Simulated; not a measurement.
A plane-wave DFT run (scalar-relativistic PAW potentials unless the input names others): input and command.

```yaml
crystal:
  lattice:
    - [2.8679135953, 0.0, 0.0]
    - [0.0, 4.0558423021, 0.0]
    - [0.0, 0.0, 27.2697839881]
  atoms:
    - { symbol: Ti, position: [0.5, 0.5, 0.3117003055] }
    - { symbol: Ti, position: [0.0, 0.0, 0.3642843963] }
    - { symbol: Ti, position: [0.5, 0.5, 0.4168684871] }
    - { symbol: Ti, position: [0.0, 0.0, 0.4694877609] }
    - { symbol: Ti, position: [0.5, 0.5, 0.5193062557] }
    - { symbol: Ti, position: [0.0, 0.0, 0.5752868544] }
    - { symbol: C, position: [0.0, 0.0, 0.644485203] }
    - { symbol: H, position: [0.0, 0.0, 0.6849405036] }
basis:
  ecutwfc: 420
kpoints:
  mp_grid: { grid: [10, 7, 1] }
hamiltonian:
  xc: pbesol
  pseudopotentials: { kind: nc }
scf:
  occupations: { method: gaussian, width: 0.1 }
  max_iter: 60
output:
  forces: true
  eigenvalues: true
efield:
  axis: 3
  dipole_correction: true
  ramp_width: 0.04
magnetization:
  spin_polarized: true
  spin_orbit: true
```

```bash
dft run input.yaml --threads 2 --pin off --max-ram 5120MiB --backend cpu --events-out ev --progress --plain --runs-dir out
```

Question: Will this input run?

Answer: The program refuses it, because of spin-orbit coupling on scalar files and without noncollinear: true (magnetization: not typed → {"spin_polarized": true, "spin_orbit": true}; hamiltonian.pseudopotentials: not typed → {"kind": "nc"}). Without those keys it is accepted.

Abridged log:
```
Error: 2 input errors — fix all and re-run
  1. inconsistent input (magnetization.spin_orbit, magnetization.noncollinear): true requires noncollinear: true — spin–orbit coupling acts on 2-spinor wavefunctions; set both flags
  2. inconsistent input (magnetization.spin_orbit, hamiltonian.pseudopotentials.kind): true requires a fully-relativistic hamiltonian.pseudopotentials.kind (nc_fr or paw_fr), or kind: all_electron without datasets and paw, which then solves Dirac's equation on LAPW. paw_fr resolves this project's PAW files (source: dft) by j as it reads them
```